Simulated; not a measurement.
# Sr: levels along high-symmetry lines

```
Sr
1.0
    -2.40221    2.40221    2.40221
     2.40221   -2.40221    2.40221
     2.40221    2.40221   -2.40221
Sr
1
Direct
  0.00000 0.00000 0.00000
```

The cell is the one relaxed in the Materials Project (mp-95), not relaxed further here; entries there can be hypothetical.

These are results of DFT, r2SCAN, all-electron LAPW, scalar-relativistic, not measurements.

The runs use a Γ-centred 10×10×10 k mesh, Fermi–Dirac smearing of 0.05 eV, basis error target 0.5 meV/atom, no spin polarisation.

Points in fractions of the reciprocal vectors of this cell: Γ (0, 0, 0), H (0.5, -0.5, 0.5), N (0, 0, 0.5), P (0.25, 0.25, 0.25). The path joins them by straight lines in the order Γ–H–N–Γ–P–H–P–N; legs that retrace an earlier one aren't tabulated. Energies are in eV from the Fermi level.

**Question.** Is there a gap?

**Answer.** None at this level of theory (metallic, semimetallic, or a small gap that the functional closes).

**Question.** List the levels between -20 and 2 eV at the symmetry points.

**Answer.** 
Γ: -19.24 (×3), -3.85
H: -19.38 (×3), -0.11 (×2)
N: -19.44, -19.31, -19.24, -0.97, 0.09, 1.46
P: -19.34 (×3), 0.36 (×3)

Run time: the run behind this took 7 s (wall time) on one thread of Arm Neoverse V1, with a peak memory of 0.26 GiB. Launch command: `dft run input.yaml --threads 1 --pin off --max-ram 2048MiB --backend cpu --events-out ev --progress --plain --runs-dir out`. The host was shared, so the time is rough. The program was a development build.
